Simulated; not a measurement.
Crystal: TiC.

```xyz
2
Lattice="0.0000 2.1657 2.1657 2.1657 0.0000 2.1657 2.1657 2.1657 0.0000" Properties=species:S:1:pos:R:3 pbc="T T T"
Ti    0.0000    0.0000    0.0000
C     2.1657    2.1657    2.1657
```

The cell is a database's computed one.

Base run:

| Quantity | Value |
| --- | --- |
| Program | unnamed code |
| Functional | r2SCAN |
| Potentials or basis | all-electron LAPW, scalar-relativistic |
| Cutoff | 313 eV (chosen from the basis error) |
| Basis error allowed | 0.001 eV/atom |
| k mesh | 11 × 11 × 11 |
| Occupations | fermi-dirac, width 0.05 eV |
| Spin | no spin polarisation |

Its results: pressure -0.7 GPa.

Problem. After a change of settings the same cell gave: pressure -6.7 GPa. Which change was it?
A. functional from r2SCAN to LDA
B. functional from r2SCAN to PBEsol
C. functional from r2SCAN to PBE

Solution. B.

Timing: 4 timed runs behind this (inputs of 2 atoms) took 8.5 to 14 s of wall time each, on one thread of Arm Neoverse V1 or Arm Neoverse V2. The hosts were shared, so the times are rough. The program was a development build.
